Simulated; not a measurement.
ZrS, DFT, PBE, all-electron LAPW, scalar-relativistic, run on 1 thread of AMD EPYC 9R45 96-Core Processor (Zen 5) on a shared host.

The cell is COD entry 9008781, as deposited and not checked against the literature; nothing was relaxed. It differs from other determinations. The listed cell was then made from it by scaling, straining or moving an atom.

Command: `dft run input.yaml --threads 1 --pin off --max-ram 2048MiB --backend cpu --events-out ev --progress --plain --runs-dir out`

```yaml
crystal:
  lattice:
    - [0.0, 2.664375, 2.625]
    - [2.664375, 0.0, 2.625]
    - [2.664375, 2.664375, 0.0]
  atoms:
    - { symbol: Zr, position: [0.0, 0.0, 0.0] }
    - { symbol: S, position: [0.5, 0.5, 0.5] }
kpoints:
  mp_grid: { grid: [9, 9, 9] }
scf:
  occupations: { method: fermi_dirac, width: 0.03 }
hamiltonian:
  xc: pbe
  pseudopotentials: { kind: all_electron, lapw: { basis_error: 0.0005 } }
output:
  forces: true
  stress: true
  eigenvalues: true
```

**Question.** How large is the problem that the program sets up?

**Answer.** 75 irreducible k-points, 283 plane waves at Γ, 26 bands.

**Question.** About how long does it take, and how much memory does it use?

**Answer.** 5.4 s of wall time for 9 SCF iterations, with a peak of 0.42 GiB. Times on shared machines scatter by tens of per cent.

**Question.** And the same cell and mesh by all-electron PAW (datasets made for this crystal), asked for forces, stress, eigenvalues, efg, on the same hardware?

**Answer.** 3.3 s, peak memory 0.49 GiB.
